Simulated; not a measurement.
## InGaAs2: strain energy, fitted

InGaAs2, P-4m2, a = 4.153 Å, c = 5.922 Å. The structure is a Materials Project entry; whether it is the stable form wasn't checked. The program: r2SCAN, PAW, 500 eV, Γ-centred 8×8×6 mesh on 4 atoms, Gaussian smearing 0.01 eV; no spin polarisation. Series: biaxial strain in the a-b plane, c and atoms relaxed; x is the strain in per cent. y is the free energy over the unstrained cell, V0 = 25.540 Å³/atom.

| x (%) | y (meV/atom) |
| --- | --- |
| -3.0 | ? |
| -2.0 | 6.37 |
| -1.0 | 1.53 |
| 0.0 | 0.00 |
| 1.0 | 1.56 |
| 2.0 | 5.99 |
| 3.0 | 13.09 |

Q: Fit y = c2 x² + c3 x³ to the other rows, turn c2 into a modulus, and predict the missing energy.

A: Least squares on the rows shown. y = 1.539 x² − 0.02754 x³. In eV per unit strain² c2 is 15.39; M is the biaxial modulus (E = M V0 ε²): 15.39 × 160.2 / (25.540) = 97 GPa. The unstrained cell keeps some stress along the strain, worth a slope of 0.09 meV/atom per %, which the form leaves out. At x = -3.0 the fit asked for gives 14.59 meV/atom. The run gave 14.77 meV/atom, so the fit is 0.18 meV/atom too low, 1.2 % of the span of the series, against an rms of 0.04 meV/atom on the fitted rows. The row lies outside the fitted range. With a term in x⁴ added, a fit to the same known rows predicts 14.36 meV/atom, further off still.

Time and hardware: 14 of the runs behind this (inputs of 4 atoms) took 36 s to 2.2 min of wall time each (median 49 s), on one thread of Intel Xeon Platinum 8375C (Ice Lake) or Intel Xeon Platinum 8488C (Sapphire Rapids). Of these: r2SCAN single point, 36 s; r2SCAN cell relaxation (6 runs), 99 s to 2.2 min each. Each time covers all that its run computed. The hosts were shared, and the program was a development build.
